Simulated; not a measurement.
# MoSe2 (R3m): reference runs

How does MoSe2 come out in PBE? The cell is run as given and disturbed.

All numbers are computed with an electronic-structure code; they aren't measurements. Logs are shortened: lines on timing, memory, paths and dates and some standing lists are left out, and cuts for length are marked.

## (1) The structure

It takes space group R3m (No. 160, trigonal). The conventional cell has a = 3.320 Å, b = 3.320 Å, c = 20.579 Å, α = 90.00°, β = 90.00°, γ = 120.00°. Mo (site symmetry 3m) has 6 Se at 2.53 Å as nearest neighbours. Around Se (site symmetry 3m) lie 3 Mo at 2.53 Å. Around Se (site symmetry 3m) lie 3 Mo at 2.53 Å.

Measurements of this composition are mostly on another form, of space group No. 194.

## (2) Single point, PBE

input.yaml

```yaml
crystal:
  lattice:
    - [1.6600684646, 0.9584409749, 6.859786385]
    - [-1.6600684646, 0.9584409749, 6.859786385]
    - [0.0, -1.9168819498, 6.859786385]
  atoms:
    - { symbol: Mo, position: [0.66675996, 0.66675996, 0.66675996] }
    - { symbol: Se, position: [0.25306245, 0.25306245, 0.25306245] }
    - { symbol: Se, position: [0.41384459, 0.41384459, 0.41384459] }
kpoints:
  mp_grid: { grid: [9, 9, 9] }
scf:
  occupations: { method: fermi_dirac, width: 0.05 }
hamiltonian:
  xc: pbe
  pseudopotentials: { kind: all_electron, lapw: { basis_error: 0.001 } }
output:
  forces: true
  stress: true
  eigenvalues: true
  populations: true
```

Potentials or basis: all-electron LAPW, scalar-relativistic.

Launch:

```
$ dft run input.yaml --threads 2 --pin off --max-ram 6144MiB --backend cpu --events-out ev --progress --plain --runs-dir out
```

Standard output:

```text
Warning: RAYON_NUM_THREADS=2 ignored (pool sized by the plan → 2); use --threads N
Mo: projections on atomic orbitals take those of the free atom 1s2 2s2 2p6 3s2 3p6 3d10 4s2 4p6 4d5 5s1, of charge +0.00 (hamiltonian.pseudopotentials.projection_atoms)
Se: projections on atomic orbitals take those of the free atom 1s2 2s2 2p6 3s2 3p6 3d10 4s2 4p4, of charge +0.00 (hamiltonian.pseudopotentials.projection_atoms)
LAPW: plane waves up to 8.642 Å⁻¹, error target 1.0e-3 eV per atom; small_component_spin mean_spin; Se in spheres of 1.246 Å, 24 of its electrons in bands, Dirac shells []; Mo in spheres of 1.286 Å, 30 of its electrons in bands, Dirac shells [] (how accurate: hamiltonian.pseudopotentials.lapw.basis_error, Limitations)
Engine: dft, x86_64-unknown-linux-gnu
Pseudopotentials: kind: all_electron
Pseudopotential: Mo, LAPW, valence charge 30, lapw/all_electron/scalar/gaussian/Mo, Koelling and Harmon's equation, gaussian nucleus
Pseudopotential: Se, LAPW, valence charge 24, lapw/all_electron/scalar/gaussian/Se, Koelling and Harmon's equation, gaussian nucleus
Functional definition: PBE
  parameter kappa = 0.804
  parameter beta = 0.06672455060314922
  exchange = pbe_x(kappa = kappa, mu = beta*pi^2/3)
  correlation = pbe_c(beta = beta)
Crystal: 3 atoms, lattice volume = 65.487 Å³
Basis set: ecut = 284.52698652851495 eV, 721 PW (Γ), FFT grids on a1−a3, a2−a3, a3, exchange–correlation at level 2
Bands: 47, of which v1, the nominal top of the filled ones, is band 39 counted from 1 (38 counted from 0)
Symmetry: 6 space group operations
Space group: R3m (ITA 160), of the structure as read, at distance tolerance 4.0e-5 Å
k-points: 85 of 729 (time reversal used)
Non-local potential: Mo, projectors of the file, none
Non-local potential: Se, projectors of the file, none
Initial density: superposition of atomic densities (chi_scale 0.1, normalization cell, long waves kept (reshape's long-wave potential 0.24 eV rms))
Initial wavefunctions: plane waves of lowest kinetic energy (no species holds an atomic orbital)
Functional: x = pbe(κ = 0.804, μ = 0.2195149727645171), c = pbe(β = 0.06672455060314922)
iter 1 solved again at ethr=2.99e-3 eV; its pass at ethr=1.00e-1 eV (dr2=2.33e0 eV) is discarded
SCF iter   1: F=—  HF=-242432.192596 eV  |F-HF|=—  |Δ(HF+E_count)|=         —  Δρ=5.05e-2  dr2=2.33e0  ethr=2.99e-3  ⟨swp⟩=2.0  Hψ=24816  notcnv=0
preconditioner: auto → Resta (q_TF=auto, 2.809 Å⁻¹)  ε∞=4.2  [insulator: Δε(μ)=1.132 eV  Ē_g=10.864 eV  σ=0.050 eV  W_gap=1.00  n_scr=30 (ndim 8)  ℏωp=19.5 eV  f_vac=0.181  D(μ)=0.00/eV (n_scr^D=0)  ε∞_Penn≈4.2]
SCF iter   2: F=—  HF=-242431.836185 eV  |F-HF|=—  |Δ(HF+E_count)|=   3.56e-1  Δρ=3.41e-2  dr2=3.69e0  ethr=2.99e-3  ⟨swp⟩=2.9  Hψ=12380  notcnv=0
SCF iter   3: F=—  HF=-242431.292759 eV  |F-HF|=—  |Δ(HF+E_count)|=   5.43e-1  Δρ=1.65e-2  dr2=2.75e-1  ethr=2.99e-3  ⟨swp⟩=2.2  Hψ=11155  notcnv=0
iter 4 solved again at ethr=2.49e-5 eV; its pass at ethr=3.53e-4 eV (dr2=1.94e-2 eV) is discarded
SCF iter   4: F=—  HF=-242431.220402 eV  |F-HF|=—  |Δ(HF+E_count)|=         —  Δρ=2.77e-3  dr2=1.94e-2  ethr=2.49e-5  ⟨swp⟩=2.0  Hψ=20725  notcnv=0
the basis was enlarged: its passes take 277.7 KiB over the memory plan, 2 of 2 planned eigensolver slots
SCF iter   5: F=—  HF=-242431.218960 eV  |F-HF|=—  |Δ(HF+E_count)|=   1.44e-3  Δρ=1.58e-3  dr2=3.35e-3  ethr=2.49e-5  ⟨swp⟩=2.0  Hψ=11930  notcnv=0
SCF iter   6: F=—  HF=-242431.218852 eV  |F-HF|=—  |Δ(HF+E_count)|=   1.08e-4  Δρ=9.21e-4  dr2=1.25e-3  ethr=4.30e-6  ⟨swp⟩=2.0  Hψ=11860  notcnv=0
SCF iter   7: F=—  HF=-242431.218911 eV  |F-HF|=—  |Δ(HF+E_count)|=   5.93e-5  Δρ=1.78e-4  dr2=7.48e-5  ethr=1.60e-6  ⟨swp⟩=2.2  Hψ=11835  notcnv=0
SCF iter   8: F=—  HF=-242431.218962 eV  |F-HF|=—  |Δ(HF+E_count)|=   5.17e-5  Δρ=1.49e-4  dr2=3.91e-5  ethr=9.58e-8  ⟨swp⟩=3.0  Hψ=12140  notcnv=0
SCF iter   9: F=—  HF=-242431.218967 eV  |F-HF|=—  |Δ(HF+E_count)|=   4.85e-6  Δρ=3.00e-5  dr2=1.19e-6  ethr=5.01e-8  ⟨swp⟩=3.0  Hψ=12006  notcnv=0
SCF iter  10: F=—  HF=-242431.218968 eV  |F-HF|=—  |Δ(HF+E_count)|=   8.91e-7  Δρ=8.23e-6  dr2=1.08e-7  ethr=1.52e-9  ⟨swp⟩=3.0  Hψ=12305  notcnv=0
SCF iter  11: F=-242431.218968 eV  HF=-242431.218968 eV  |F-HF|=5.41e-9  |Δ(HF+E_count)|=   5.71e-8  Δρ=3.60e-6  dr2=2.08e-8  ethr=1.38e-10  ⟨swp⟩=3.0  Hψ=12276  notcnv=0
SCF 1 converged in 11 iterations: F = -242431.218968 eV  dr2 = 2.08e-8
SCF converged after 11 iterations
Free energy (F): -242431.218968 eV
Harris-Foulkes:  -242431.218968 eV  (|F-HF|=5.41e-9)
Internal energy: -242431.218968 eV  (E = F + TS)
E sigma→0 (E₀):  -242431.218968 eV
Entropy (-TS):   -0.000000 eV (-0.000 meV/atom)
Fermi energy:    12.498776 eV
--- Per-component energies (eV) ---
  E_band       = -7478.745174
  E_kinetic    = 249566.281091
  E_xc         = -8163.380248
  E_electrostatic = -483834.119811  (all electrons and nuclei)
  E_smearing   = -0.000000  (= −TS)
  E_closure    = 0.000000  (closes the sum)
  E_atoms      = -242411.267239  (free atoms, spherical and without spin; not in F)
  Σ components = -242431.218968   (vs F -242431.218968, Δ=0.00e0)
  Basis errors (estimates in eV, not in F): energy 4.3e-4 per atom: plane waves 3.8e-4 (2.2e-4 summed), levels above the bands 2.2e-76, relativity 6.3e-8, radial functions 4.5e-5, core shells 9.0e-7; eigenvalues (radial functions only) 1.0e-6; not estimated: angular momenta, meshes, grids; target (lapw.basis_error) 1.0e-3; muffin-tin radii Se 1.246 Å, Mo 1.286 Å
--- Forces (eV/Å), atoms counted from 1 ---
  atom   1  Mo    -0.00000000     0.00000000     0.02128265
  atom   2  Se    -0.00000000     0.00000000    -0.21940158
  atom   3  Se     0.00000000     0.00000000     0.19817086
  max |Σ_I F_I| component: 5.19e-5 eV/Å
--- Stress (GPa, compression-positive) ---
        0.890573       0.000000       0.000000
        0.000000       0.890573       0.000000
        0.000000       0.000000       2.358790
  P = ⅓ Tr σ = 1.3800 GPa (13.800 kbar)
--- Band table (eV; the first three rows and the last of 85) ---
  k-point 0: bands = ["-363.9841", "-363.9570", "-363.9570", "-205.8570", "-205.8570", "-205.8507", "-205.8323", "-205.8323", "-195.9416", "-195.9416", "-135.4262", "-135.4262", "-135.4261", "-135.4261", "-135.3742", "-135.3738", "-49.0973", "-35.6513", "-35.6513", "-35.6509", "-35.6509", "-35.6145", "-35.6145", "-35.6135", "-35.6135", "-35.6001", "-35.5977", "-23.2390", "-23.0794", "-23.0794", "-2.5370", "-1.3439", "5.9823", "9.5368", "9.5368", "10.5181", "10.5181", "10.8913", "11.1819", "14.5339", "14.5339", "14.8603", "14.8603", "17.0986", "19.6343", "20.0683", "22.6432"]
  k-point 1: bands = ["-363.9841", "-363.9570", "-363.9570", "-205.8570", "-205.8570", "-205.8507", "-205.8323", "-205.8323", "-195.9416", "-195.9416", "-135.4262", "-135.4262", "-135.4261", "-135.4261", "-135.3742", "-135.3738", "-49.0949", "-35.6512", "-35.6509", "-35.6508", "-35.6505", "-35.6146", "-35.6146", "-35.6138", "-35.6136", "-35.5999", "-35.5975", "-23.2327", "-23.1083", "-23.0860", "-2.3720", "-1.2635", "6.1891", "9.1257", "9.7025", "9.7950", "10.2554", "11.1204", "11.2975", "14.1285", "14.2510", "14.6204", "14.7753", "17.9285", "19.9016", "20.9621", "22.1068"]
  k-point 2: bands = ["-363.9841", "-363.9570", "-363.9570", "-205.8570", "-205.8570", "-205.8507", "-205.8323", "-205.8323", "-195.9416", "-195.9416", "-135.4262", "-135.4262", "-135.4261", "-135.4261", "-135.3742", "-135.3738", "-49.0887", "-35.6511", "-35.6509", "-35.6497", "-35.6493", "-35.6148", "-35.6147", "-35.6143", "-35.6137", "-35.5994", "-35.5969", "-23.2168", "-23.1807", "-23.1025", "-1.9187", "-1.0437", "6.6786", "8.2395", "8.8037", "9.7132", "10.1418", "10.8525", "11.0222", "13.4011", "14.1392", "14.4661", "15.2092", "18.6971", "20.4999", "20.8052", "21.2091"]
  k-point 84: bands = ["-363.9841", "-363.9570", "-363.9570", "-205.8570", "-205.8570", "-205.8507", "-205.8323", "-205.8323", "-195.9416", "-195.9416", "-135.4262", "-135.4262", "-135.4261", "-135.4261", "-135.3742", "-135.3738", "-49.0949", "-35.6512", "-35.6509", "-35.6508", "-35.6505", "-35.6146", "-35.6146", "-35.6137", "-35.6135", "-35.5998", "-35.5975", "-23.2327", "-23.1083", "-23.0860", "-2.2504", "-1.4465", "6.8358", "8.9182", "9.1140", "9.6929", "10.2707", "10.5613", "11.7685", "14.1631", "14.3977", "14.5441", "14.8415", "18.5176", "20.6266", "21.2590", "21.6283"]
--- Löwdin populations: 3 sites ---
  site symbol       q [e]
     0     Mo     41.7730
     1     Se     34.0305
     2     Se     34.0290
  spilling = 0.001523 (of n_electrons = 110.000000)
```

It took 42 s on 2 threads of Intel Xeon 6975P-C (Granite Rapids), shared host; peak memory 0.67 GiB.

What came out:

- Free energy: -242431.2190 eV
- Pressure: 1.4 GPa
- Largest force: 0.219 eV/Å
- Band gap on the k mesh: 1.18 eV, indirect (least direct gap 1.43 eV)

Forces on the atoms (eV/Å):
```
Mo   0.000  0.000  0.021
Se   0.000  0.000 -0.219
Se   0.000  0.000  0.198
```

Levels at points of the mesh, in eV from the valence-band top:
```
           k point  band 37  band 38  band 39  band 40  band 41  band 42
(0.00, 0.00, 0.00)    -1.45    -1.08    -0.79     2.56     2.56     2.89
```

Caveat: an odd mesh through Γ misses points on the zone boundary, where band edges often lie.

## (3) Single point, PBE (atoms moved at random, drawn with an rms of 0.05 Å)

Edit input.yaml of step 2 so:

```diff
@@ -6,5 +6,5 @@
   atoms:
-    - { symbol: Mo, position: [0.66675996, 0.66675996, 0.66675996] }
-    - { symbol: Se, position: [0.25306245, 0.25306245, 0.25306245] }
-    - { symbol: Se, position: [0.41384459, 0.41384459, 0.41384459] }
+    - { symbol: Mo, position: [0.656678, 0.670539, 0.666832] }
+    - { symbol: Se, position: [0.266376, 0.253853, 0.240803] }
+    - { symbol: Se, position: [0.422677, 0.409043, 0.407962] }
 kpoints:
```

Potentials or basis: all-electron LAPW, scalar-relativistic.

Launch:

```
$ dft run input.yaml --threads 2 --pin off --max-ram 6144MiB --backend cpu --events-out ev --progress --plain --runs-dir out
```

Wall time 3.2 min (2 threads of Intel Xeon 6975P-C (Granite Rapids), shared host); peak memory 1.9 GiB.

It converged, with:

```yaml
Free_energy: -242431.1565 eV
Pressure: 2.6 GPa
Largest_force: 1.552 eV/Å
Band_gap_on_the_k_mesh: 1.10 eV, indirect (least direct gap 1.41 eV)
```

Forces in eV/Å, atoms in the order of the input:
```
Mo   0.784  0.594  1.201
Se  -0.413 -0.419 -1.087
Se  -0.371 -0.175 -0.114
```

Stress tensor (GPa, compression positive):
```
 1.09 -0.82  0.08
-0.82  2.38  0.90
 0.08  0.90  4.41
```

Levels at points of the mesh, in eV from the valence-band top:
```tsv
k point	band 37	band 38	band 39	band 40	band 41	band 42	band 43	band 44
(0.00, 0.00, 0.00)	-1.73	-1.35	-1.17	-0.70	2.27	2.65	2.90	2.98
```

Caveat: an odd mesh through Γ misses points on the zone boundary, where band edges often lie.
